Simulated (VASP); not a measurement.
# HgTe: convergence, response to an epitaxial strain

HgTe, F-43m (no. 216), 8 atoms in the cell. RPBE, relaxations at fixed in-plane lattice; PAW potentials Hg, Te (PBE set). VASP 6.6.1.

Wanted: D ln c / d ln a, c relaxed at each in-plane lattice within 0.03 d ln c / d ln a; biaxial modulus within 3 %.

The series start from Cutoff ENCUT (eV): 350; k mesh: 4 × 4 × 4; EDIFFG: -0.002; Largest in-plane strain: 0.02. Each series keeps the choices made before it, and each single choice may use up half of a tolerance. Times cover all steps of a run.

## Cutoff ENCUT (eV)

| Cutoff ENCUT (eV) | D ln c / d ln a, c relaxed at each in-plane lattice (d ln c / d ln a) | Biaxial modulus (GPa) |
|---|---|---|
| 200 | -1.064 | 43.88 |
| 250 | crashed | crashed |
| 300 | -1.295 | 31.46 |
| 350 | -1.274 | 32.04 |
| 400 (reference) | -1.250 | 32.11 |

Chosen: 400; the next looser run is off by more than half of the tolerance, so convergence isn't shown beyond this value.

VASP's message with 250: internal error in RAD_INT: RHOPS /= RHOAE If you are not a developer, you should not encounter this problem. Please submit a bug report.

## k mesh

| k mesh | D ln c / d ln a, c relaxed at each in-plane lattice (d ln c / d ln a) | Biaxial modulus (GPa) |
|---|---|---|
| 2 × 2 × 2 | -1.407 | 24.84 |
| 3 × 3 × 3 | -1.284 | 30.56 |
| 4 × 4 × 4 | -1.250 | 32.11 |
| 5 × 5 × 5 (reference) | -1.237 | 32.62 |

Chosen: 5 × 5 × 5; the next looser run is off by more than half of the tolerance, so convergence isn't shown beyond this value.

## EDIFFG

| EDIFFG | D ln c / d ln a, c relaxed at each in-plane lattice (d ln c / d ln a) | Biaxial modulus (GPa) |
|---|---|---|
| -0.05 | -1.172 | 33.84 |
| -0.02 | -1.214 | 33.24 |
| -0.01 | -1.201 | 33.57 |
| -0.005 | -1.218 | 33.11 |
| -0.002 | -1.237 | 32.62 |
| -0.0005 (reference) | -1.242 | 32.53 |

Chosen: -0.002, the loosest value from which every tighter one stays within half of the tolerance.

## Largest in-plane strain

| Largest in-plane strain | D ln c / d ln a, c relaxed at each in-plane lattice (d ln c / d ln a) | Biaxial modulus (GPa) | Time (s) |
|---|---|---|---|
| 0.03 | -1.243 | 32.7 | 714 |
| 0.02 | -1.237 | 32.62 | 731 |
| 0.01 | -1.236 | 32.41 | 610 |
| 0.005 (reference) | -1.233 | 32.47 | 564 |

Chosen: 0.03.

The looser choice saves no time here (714 s against 564 s for 0.005).

## All choices together

| Input | D ln c / d ln a, c relaxed at each in-plane lattice (d ln c / d ln a) | Biaxial modulus (GPa) |
|---|---|---|
| only the atoms relax, so c stays (naive) | 0.000 | 64.42 |
| chosen settings | -1.243 | 32.7 |
| reference settings throughout | -1.247 | 32.08 |

The chosen settings stay within the tolerance of the reference run, but the reference itself isn't shown to be converged in: Cutoff ENCUT (eV), k mesh.

The naive input against the chosen one: 4 × 4 × 4 k points instead of 5 × 5 × 5; ENCUT 350 instead of 400; ISIF 2 instead of 3; LATTICE_CONSTRAINTS left to the program instead of .FALSE. .FALSE. .TRUE..

## The input

INCAR.step1:
```
PREC     = Accurate       # precision mode
ENCUT    = 400            # plane-wave cutoff, eV
EDIFF    = 1E-8           # SCF threshold, eV
ISMEAR   = 0              # smearing method
SIGMA    = 0.05           # smearing width, eV
LREAL    = False          # projectors in reciprocal space
LASPH    = True           # aspherical terms in the spheres
NELM     = 100            # most SCF steps
ALGO     = Normal         # electronic algorithm
LWAVE    = False          # write WAVECAR
LCHARG   = False          # write CHGCAR
GGA      = RP             # functional
IBRION   = 2              # ionic algorithm
NSW      = 60             # ionic steps
ISIF     = 3              # what is computed and relaxed
EDIFFG   = -0.002         # ionic threshold
POTIM    = 0.5            # step
KPAR     = 2             
```

INCAR.step2, as INCAR.step1 but for:
```
+ LATTICE_CONSTRAINTS = .FALSE. .FALSE. .TRUE.
```

KPOINTS:
```
Automatic mesh
0
Gamma
  5 5 5
  0 0 0
```

POSCAR.step1:
```
HgTe
1.0
    6.4290000000      0.0000000000      0.0000000000
    0.0000000000      6.4290000000      0.0000000000
    0.0000000000      0.0000000000      6.4290000000
Hg Te
4 4
Direct
    0.0000000000      0.0000000000      0.0000000000
    0.0000000000      0.5000000000      0.5000000000
    0.5000000000      0.0000000000      0.5000000000
    0.5000000000      0.5000000000      0.0000000000
    0.2500000000      0.2500000000      0.2500000000
    0.2500000000      0.7500000000      0.7500000000
    0.7500000000      0.2500000000      0.7500000000
    0.7500000000      0.7500000000      0.2500000000
```

POSCAR.step2:
```
HgTe
1.0
    6.7472355497      0.0000000000      0.0000000000
    0.0000000000      6.7472355497      0.0000000000
    0.0000000000      0.0000000000      6.7472355497
Hg Te
4 4
Direct
    0.0000000000      1.0000000000      0.0000000000
    0.0000000000      0.5000000000      0.5000000000
    0.5000000000      0.0000000000      0.5000000000
    0.5000000000      0.5000000000      0.0000000000
    0.2500000000      0.2500000000      0.2500000000
    0.2500000000      0.7500000000      0.7500000000
    0.7500000000      0.2500000000      0.7500000000
    0.7500000000      0.7500000000      0.2500000000
```

POSCAR.step4:
```
HgTe
1.0
    6.5448184832      0.0000000000      0.0000000000
    0.0000000000      6.5448184832      0.0000000000
    0.0000000000      0.0000000000      6.7472355497
Hg Te
4 4
Direct
    0.0000000000      1.0000000000      0.0000000000
    0.0000000000      0.5000000000      0.5000000000
    0.5000000000      0.0000000000      0.5000000000
    0.5000000000      0.5000000000      0.0000000000
    0.2500000000      0.2500000000      0.2500000000
    0.2500000000      0.7500000000      0.7500000000
    0.7500000000      0.2500000000      0.7500000000
    0.7500000000      0.7500000000      0.2500000000
```

POSCAR.step6:
```
HgTe
1.0
    6.6460270165      0.0000000000      0.0000000000
    0.0000000000      6.6460270165      0.0000000000
    0.0000000000      0.0000000000      6.7472355497
Hg Te
4 4
Direct
    0.0000000000      1.0000000000      0.0000000000
    0.0000000000      0.5000000000      0.5000000000
    0.5000000000      0.0000000000      0.5000000000
    0.5000000000      0.5000000000      0.0000000000
    0.2500000000      0.2500000000      0.2500000000
    0.2500000000      0.7500000000      0.7500000000
    0.7500000000      0.2500000000      0.7500000000
    0.7500000000      0.7500000000      0.2500000000
```

POSCAR.step8:
```
HgTe
1.0
    6.8484440829      0.0000000000      0.0000000000
    0.0000000000      6.8484440829      0.0000000000
    0.0000000000      0.0000000000      6.7472355497
Hg Te
4 4
Direct
    0.0000000000      1.0000000000      0.0000000000
    0.0000000000      0.5000000000      0.5000000000
    0.5000000000      0.0000000000      0.5000000000
    0.5000000000      0.5000000000      0.0000000000
    0.2500000000      0.2500000000      0.2500000000
    0.2500000000      0.7500000000      0.7500000000
    0.7500000000      0.2500000000      0.7500000000
    0.7500000000      0.7500000000      0.2500000000
```

POSCAR.step10:
```
HgTe
1.0
    6.9496526162      0.0000000000      0.0000000000
    0.0000000000      6.9496526162      0.0000000000
    0.0000000000      0.0000000000      6.7472355497
Hg Te
4 4
Direct
    0.0000000000      1.0000000000      0.0000000000
    0.0000000000      0.5000000000      0.5000000000
    0.5000000000      0.0000000000      0.5000000000
    0.5000000000      0.5000000000      0.0000000000
    0.2500000000      0.2500000000      0.2500000000
    0.2500000000      0.7500000000      0.7500000000
    0.7500000000      0.2500000000      0.7500000000
    0.7500000000      0.7500000000      0.2500000000
```

Commands (each step's output is kept before the next begins):
```
cat potpaw_PBE.64/Hg/POTCAR potpaw_PBE.64/Te/POTCAR > POTCAR
cp INCAR.step1 INCAR
cp POSCAR.step1 POSCAR
mpirun -np 4 vasp_std > vasp.out
# POSCAR: the relaxed cell with a and b scaled by 1
cp INCAR.step2 INCAR
cp POSCAR.step2 POSCAR
mpirun -np 4 vasp_std > vasp.out
cp CONTCAR POSCAR
mpirun -np 4 vasp_std > vasp.out
# POSCAR: the relaxed cell with a and b scaled by 0.97
cp POSCAR.step4 POSCAR
mpirun -np 4 vasp_std > vasp.out
cp CONTCAR POSCAR
mpirun -np 4 vasp_std > vasp.out
# POSCAR: the relaxed cell with a and b scaled by 0.985
cp POSCAR.step6 POSCAR
mpirun -np 4 vasp_std > vasp.out
cp CONTCAR POSCAR
mpirun -np 4 vasp_std > vasp.out
# POSCAR: the relaxed cell with a and b scaled by 1.015
cp POSCAR.step8 POSCAR
mpirun -np 4 vasp_std > vasp.out
cp CONTCAR POSCAR
mpirun -np 4 vasp_std > vasp.out
# POSCAR: the relaxed cell with a and b scaled by 1.03
cp POSCAR.step10 POSCAR
mpirun -np 4 vasp_std > vasp.out
cp CONTCAR POSCAR
mpirun -np 4 vasp_std > vasp.out
```

The chosen input took VASP 6.6.1 714 s on 4 cores (Intel Xeon 6975P-C (Granite Rapids)), a shared host.
